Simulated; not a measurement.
# TiS2: stress in a strained cell, part 2 of 2

Aim: deform TiS2 (equal xx and yy strain of -2 %) and compute stress, forces and field gradients with LAPW, PAW and all-electron datasets made for the crystal.

DFT PBE; a database cell (COD). «Crystal datasets» are all-electron PAW datasets made for this crystal.

## 5. Datasets made for this crystal

Input file input.yaml:

```yaml
crystal:
  lattice:
    - [3.3437605612, 0.0, 0.0]
    - [-1.6718802806, 2.8957815901, 0.0]
    - [0.0, 0.0, 5.695]
  atoms:
    - { symbol: Ti, position: [0.0, 0.0, 0.0] }
    - { symbol: S, position: [0.3333333333, 0.6666666667, 0.25] }
    - { symbol: S, position: [0.6666666667, 0.3333333333, 0.75] }
kpoints:
  mp_grid: { grid: [14, 14, 7] }
scf:
  occupations: { method: fermi_dirac, width: 0.05 }
hamiltonian:
  xc: pbe
  pseudopotentials: { kind: all_electron, datasets: crystal }
output:
  forces: true
  stress: true
  eigenvalues: true
  efg: { contact_densities: true }
```

On the command line:

```console
> dft run input.yaml --threads 1 --pin off --max-ram 6144MiB --backend cpu --events-out ev --progress --plain --runs-dir out
```

The log of the run:

```text
hamiltonian.pseudopotentials.datasets: crystal makes datasets for this crystal and solves the spheres of its atoms anew in each pass: cutoff 320.0 eV, the density's 1280.0 eV; for an error of 0.50 meV an atom under PBE, 1.5 meV for the cell; an energy difference from a run of another recipe may be off by several times the error for the cell, under r2SCAN by more, where some 0.1 meV an atom stays at smaller errors; S in spheres of 1.127 Å, 6 of its electrons in bands; Ti in spheres of 1.265 Å, 4 of its electrons in bands, 8 on its site; only band paths and densities of states list, in semicore columns, the levels of the semicore shells that are solved separately: 3s of Ti, 3p of Ti
Engine: dft
Pseudopotentials: kind: all_electron
Pseudopotential: Ti, paw, valence charge 12, recommended cutoff 320 eV (normal), Koelling and Harmon's equation, gaussian nucleus
Pseudopotential: S, paw, valence charge 6, recommended cutoff 320 eV (normal), Koelling and Harmon's equation, gaussian nucleus
Functional definition: PBE
  parameter kappa = 0.804
  parameter beta = 0.06672455060314922
  exchange = pbe_x(kappa = kappa, mu = beta*pi^2/3)
  correlation = pbe_c(beta = beta)
Crystal: 3 atoms, lattice volume = 55.144 Å³
Basis set: ecut = 320 eV, 713 PW (Γ), exchange–correlation on 40×40×72 points (8 copies of the dense FFT grid, shifted against one another)
Bands: 12, of which v1, the nominal top of the filled ones, is band 8 counted from 1 (7 counted from 0)
Symmetry: 12 space group operations
Space group: P-3m1 (ITA 164), of the structure as read, at distance tolerance 3.8e-5 Å
k-points: 144 of 1372
Non-local potential: Ti, projectors of the file, l = 0: 1, l = 1: 1, l = 2: 2
Non-local potential: S, projectors of the file, l = 0: 1, l = 1: 1, l = 2: 2
PAW form: soft (Blöchl's): semilocal exchange-correlation on the pseudo side does not see the compensation charge
PAW one-centre angular grid: Ti, 590 points (default); XC on its mesh's 1923 points in the sphere
PAW one-centre angular grid: S, 110 points (default); XC on its mesh's 1923 points in the sphere
Initial density: superposition of atomic densities (neutral atoms: chi_scale 0, normalization atom)
Initial wavefunctions: pseudopotential atomic-orbital guess
Functional: x = pbe(κ = 0.804, μ = 0.2195149727645171), c = pbe(β = 0.06672455060314922)
iter 1 solved again at ethr=1.98e-2 eV; its pass at ethr=1.00e-1 eV (dr2=3.17e0 eV) is discarded
SCF iter   1: F=—  HF=-44963.348512 eV  |F-HF|=—  |Δ(HF+E_count)|=         —  Δρ=7.14e-2  dr2=3.46e0  ethr=1.98e-2  ⟨swp⟩=2.0  Hψ=9750  notcnv=0
preconditioner: auto → none  [insulator: Δε(μ)=0.565 eV  Ē_g=8.003 eV  σ=0.050 eV  W_gap=0.99  n_scr=10 (ndim 8)  ℏωp=20.0 eV  f_vac=0.000  D(μ)=0.00/eV (n_scr^D=0)  ε∞_Penn≈7.2]
SCF iter   2: F=—  HF=-44963.579014 eV  |F-HF|=—  |Δ(HF+E_count)|=   2.31e-1  Δρ=1.08e-1  dr2=1.21e1  ethr=1.98e-2  ⟨swp⟩=4.0  Hψ=5647  notcnv=1  recentre
SCF iter   3: F=—  HF=-44962.904128 eV  |F-HF|=—  |Δ(HF+E_count)|=   6.75e-1  Δρ=5.52e-2  dr2=2.53e0  ethr=1.98e-2  ⟨swp⟩=4.0  Hψ=5041  notcnv=0  defer=1
iter 4 solved again at ethr=1.51e-3 eV; its pass at ethr=1.58e-2 eV (dr2=2.41e-1 eV) is discarded
SCF iter   4: F=—  HF=-44962.535261 eV  |F-HF|=—  |Δ(HF+E_count)|=   3.69e-1  Δρ=1.52e-2  dr2=1.77e-1  ethr=1.51e-3  ⟨swp⟩=3.6  Hψ=8529  notcnv=0  defer=1
eigensolver tolerance schedule: the retry pair's looser diagonalisation over-reported the residual by 0.37 of it (diagonalisation noise at 0.42 of the residual, at the tolerance the schedule requests for it); recorded, not acted on — ethr = c·dr2/N_el stays at c = 1.0e-1
SCF iter   5: F=—  HF=-44962.560657 eV  |F-HF|=—  |Δ(HF+E_count)|=   2.54e-2  Δρ=1.85e-2  dr2=3.40e-1  ethr=1.10e-3  ⟨swp⟩=4.0  Hψ=5001  notcnv=0  defer=2
SCF iter   6: F=—  HF=-44962.524768 eV  |F-HF|=—  |Δ(HF+E_count)|=   3.59e-2  Δρ=7.56e-3  dr2=5.73e-2  ethr=1.10e-3  ⟨swp⟩=2.0  Hψ=3458  notcnv=0  defer=1
SCF iter   7: F=—  HF=-44962.520902 eV  |F-HF|=—  |Δ(HF+E_count)|=   3.87e-3  Δρ=1.39e-3  dr2=1.91e-3  ethr=3.58e-4  ⟨swp⟩=3.1  Hψ=4007  notcnv=0  defer=4
SCF iter   8: F=—  HF=-44962.521450 eV  |F-HF|=—  |Δ(HF+E_count)|=   5.49e-4  Δρ=9.99e-4  dr2=1.09e-3  ethr=1.19e-5  ⟨swp⟩=2.4  Hψ=4005  notcnv=0  defer=1
SCF iter   9: F=—  HF=-44962.521343 eV  |F-HF|=—  |Δ(HF+E_count)|=   1.08e-4  Δρ=6.65e-4  dr2=5.05e-4  ethr=6.84e-6  ⟨swp⟩=2.0  Hψ=2922  notcnv=0  defer=1
SCF iter  10: F=—  HF=-44962.521286 eV  |F-HF|=—  |Δ(HF+E_count)|=   5.71e-5  Δρ=7.49e-5  dr2=5.88e-6  ethr=3.15e-6  ⟨swp⟩=2.4  Hψ=2983  notcnv=0  defer=1
SCF iter  11: F=—  HF=-44962.521290 eV  |F-HF|=—  |Δ(HF+E_count)|=   3.90e-6  Δρ=5.80e-5  dr2=3.69e-6  ethr=3.67e-8  ⟨swp⟩=4.0  Hψ=4595  notcnv=0
SCF iter  12: F=—  HF=-44962.521289 eV  |F-HF|=—  |Δ(HF+E_count)|=   5.77e-7  Δρ=2.44e-5  dr2=6.72e-7  ethr=2.31e-8  ⟨swp⟩=2.0  Hψ=2924  notcnv=0
SCF iter  13: F=-44962.521289 eV  HF=-44962.521289 eV  |F-HF|=1.72e-8  |Δ(HF+E_count)|=   7.49e-8  Δρ=5.50e-6  dr2=2.27e-8  ethr=4.20e-9  ⟨swp⟩=2.8  Hψ=3045  notcnv=0
SCF 1 converged in 13 iterations: F = -44962.521287 eV  dr2 = 2.27e-8
  Residual-converged pass: ⟨swp⟩=5.0  Hψ=5346  notcnv=0  max |occ|·‖R‖ = 6.4e-6 eV (tolerance 6.5e-6 eV)  dr2=1.74e-8  dr2_onsite=7.32e-9  max |Δocc| = 2.7e-9
SCF converged after 13 iterations
Free energy (F): -44962.521287 eV
Harris-Foulkes:  -44962.521287 eV  (|F-HF|=1.72e-8)
Internal energy: -44962.517838 eV  (E = F + TS)
E sigma→0 (E₀):  -44962.519563 eV
Entropy (-TS):   -0.003449 eV (-1.150 meV/atom)
Past the cutoff: the bands carry plane waves up to 1.75 times it, of which those up to 1.5 times it add -0.000152 eV an atom, each by itself; the spheres take 0.000060 eV an atom off the energy for waves past 1.75 times it
By the cutoff:   a pressure is off by up to 0.005 GPa (1.2 times the spheres' own share and the shells' term, over an atom's volume, and 0.004 GPa: a bound that held against runs at twice the plane waves)
Past the cutoffs: a stress includes 0.0024 GPa for waves and charges beyond them, in addition to the slope of what the spheres take
In the spheres:  the bands' charges fall short by 4.0e-8 e at most (sound up to 1e-3), those of shells solved beside the bands by 2.3e-6 e (sound up to 5e-4)
Fermi energy:    9.048040 eV
--- Per-component energies (eV) ---
  The terms above E_closure are by the made datasets' own strengths, without shells solved beside the bands.
--- Forces (eV/Å), atoms counted from 1 ---
  atom   1  Ti    -0.00000000    -0.00000000     0.00000000
  atom   2  S      0.00000000    -0.00000000     0.21635728
  atom   3  S     -0.00000000     0.00000000    -0.21635728
  max |Σ_I F_I| component: 5.55e-17 eV/Å
--- Stress (GPa, compression-positive) ---
        5.016319       0.000000      -0.000000
       -0.000000       5.016319       0.000000
       -0.000000       0.000000       4.135446
  P = ⅓ Tr σ = 4.7227 GPa (47.227 kbar)
  It holds what live shells' own plane waves past their cutoff add
--- PAW observables at the nuclei: V_zz in 10²¹ V/m², potentials from the cell's mean, atoms counted from 1 ---
  atom   1  Ti V_zz =    -2.329463   η = 0.0000   by run symmetry: allowed
            electrostatic potential = -2525.681719 V   contact ρ = 56834.015313 e/Å³
  atom   2  S  V_zz =    -1.210683   η = 0.0000   by run symmetry: allowed
            electrostatic potential = -1634.266980 V   contact ρ = 19787.948472 e/Å³
  atom   3  S  V_zz =    -1.210683   η = 0.0000   by run symmetry: allowed
            electrostatic potential = -1634.266980 V   contact ρ = 19787.948472 e/Å³
--- Band table (eV; the first three rows and the last of 144) ---
  k-point 0: bands = ["-4.8979", "-3.1536", "3.5146", "6.3080", "6.3080", "8.9791", "9.2698", "9.2698", "9.6324", "9.6324"]
  k-point 1: bands = ["-4.8463", "-3.2505", "3.7159", "6.3157", "6.3157", "8.4603", "9.2355", "9.2355", "9.6295", "9.6295"]
  k-point 2: bands = ["-4.7061", "-3.4877", "4.2568", "6.3333", "6.3333", "7.5300", "9.1616", "9.1616", "9.6221", "9.6221"]
  k-point 143: bands = ["-2.8993", "-2.8259", "4.4109", "4.5592", "5.2519", "5.9871", "6.7061", "6.8541", "10.3044", "10.6908"]
```

Wall time 26 s (1 thread of Arm Neoverse V1, shared host); peak memory 0.82 GiB.

In short: pressure 4.72 GPa; no gap; largest force 0.216 eV/Å; Vzz Ti1 -2.33 (η = 0.00), S2 -1.21 (η = 0.00) (10²¹ V/m²).

## 6. Stress and forces compared

Stress (GPa, compression positive):

```
          method    xx    yy    zz    yz    xz    xy
            LAPW  5.02  5.02  4.14  0.00  0.00  0.00
             PAW  5.01  5.01  4.12  0.00  0.00  0.00
crystal datasets  5.02  5.02  4.14  0.00  0.00  0.00
```

Forces (eV/Å):

```
atom  LAPW x  LAPW y  LAPW z  PAW x  PAW y   PAW z  crystal datasets x  crystal datasets y  crystal datasets z
 Ti1   0.000   0.000   0.000  0.000  0.000   0.000               0.000               0.000               0.000
  S2   0.000   0.000   0.216  0.000  0.000   0.215               0.000               0.000               0.216
  S3   0.000   0.000  -0.216  0.000  0.000  -0.215               0.000               0.000              -0.216
```

| method | pressure (GPa) | largest force (eV/Å) | Vzz Ti1 (10²¹ V/m²) | Vzz S2 (10²¹ V/m²) | SCF cycles, all passes |
| --- | --- | --- | --- | --- | --- |
| LAPW | 4.73 | 0.216 | – | – | 8 |
| PAW | 4.71 | 0.215 | -2.37 | -1.21 | 6 |
| crystal datasets | 4.72 | 0.216 | -2.33 | -1.21 | 13 |

## 7. What came out

This closing draws on all 2 parts.

| quantity | value |
| --- | --- |
| pressure | LAPW 4.73, PAW 4.71, crystal datasets 4.72 GPa |
| largest shear or deviatoric stress (LAPW) | 0.59 GPa |

The largest part of the stress beyond the pressure is 0.59 GPa in size, in the zz component; the atoms are carried along and not relaxed. No run of the undeformed cell stands beside it, so the pressure holds what the given cell had before the change. PAW: stress within 0.02 GPa of LAPW, forces within 1 meV/Å. Crystal datasets: stress within 0.01 GPa of LAPW, forces within 1 meV/Å.
